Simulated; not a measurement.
**Lu on a Ga site in GaP, calculated**

Level of theory: PBEsol, no spin polarisation, scalar-relativistic; plane waves to 420 eV (PAW set soft_2), k-mesh 2×2×2 shifted by half a step.

The relaxed host crystal (Kohn–Sham gap 1.45 eV):

```cif
data_structure
_symmetry_space_group_name_H-M 'P 1'
_symmetry_Int_Tables_number 1
_cell_length_a 3.8456
_cell_length_b 3.8456
_cell_length_c 3.8456
_cell_angle_alpha 60.000
_cell_angle_beta 60.000
_cell_angle_gamma 60.000
_cell_volume 40.21
loop_
_atom_site_label
_atom_site_type_symbol
_atom_site_fract_x
_atom_site_fract_y
_atom_site_fract_z
_atom_site_occupancy
Ga1 Ga 0.00000 0.00000 0.00000 1
P1 P 0.25000 0.25000 0.25000 1
```

Supercell of 32 atoms, rows of the matrix [[-1,3,-1],[3,-1,-1],[-1,-1,-1]] times the cell vectors; Lu on a Ga site at (0.000, 0.000, 0.000) in fractions of the cell above. Atoms are relaxed at the host's cell.

Distances from the Lu atom (Å), by shell of the perfect crystal:

```
shell  perfect crystal  relaxed, charge 0
  4 P             2.35               2.57
```

| charge | gap of the cell on the mesh (eV) | carriers |
| --- | --- | --- |
| 0 | 2.01 | none in the bands |

On this mesh the host's own supercell has a gap of 2.18 eV.

Formation energy of the neutral defect: -0.11 eV, taking atoms from and to the elements' standard states (no corrections for gases), so it belongs to those chemical potentials alone.

A negative value doesn't mean that the atoms enter by themselves: with the elements as reservoirs, compounds of them would form first.

Caveats: semilocal functionals make gaps too small, which shifts levels too; small supercell, so energies and levels can be off by tenths of an eV; the atoms kept the symmetry of the start, so a distorted state could lie lower.

Lutetium replaces gallium as an isovalent impurity: both are trivalent, so the neutral cell has no carriers in the bands, as expected for Lu³⁺ with a filled 4f shell and an empty 5d shell. The main response is structural. The four P neighbours move outward from 2.35 to 2.57 Å because Lu³⁺ is much larger than Ga³⁺, and the surrounding lattice has to take up the strain.

The formation energy is close to zero, which suggests that strong, polar Lu–P bonding roughly pays for this strain and for the lost Ga–P bonds; its sign is not settled.

The gap on the mesh narrows from 2.18 to 2.01 eV, but this alone cannot separate a Lu-derived state from band edges shifted by local strain. Both values exceed the host's 1.45 eV gap, probably because the shifted mesh misses the band extrema of this indirect semiconductor, so neither is a true fundamental gap. With only the neutral state computed, no donor or acceptor transition level can be assigned.

Cost: 4 of the runs behind this (inputs of 2 to 32 atoms) needed 1.5 to 35 s of wall time each, on 8 threads of Arm Neoverse V1. For example: PBEsol cell relaxation (2 atoms), 1.8 s; PBEsol single point (32 atoms), 5.2 s; PBEsol relaxation (32 atoms), 35 s. Launch command: `dft run input.yaml --threads 8 --pin off --max-ram 16384MiB --backend cpu --events-out ev --progress --plain --runs-dir out`. Each time covers all that its run computed. The machines were shared, and the program was a development build.
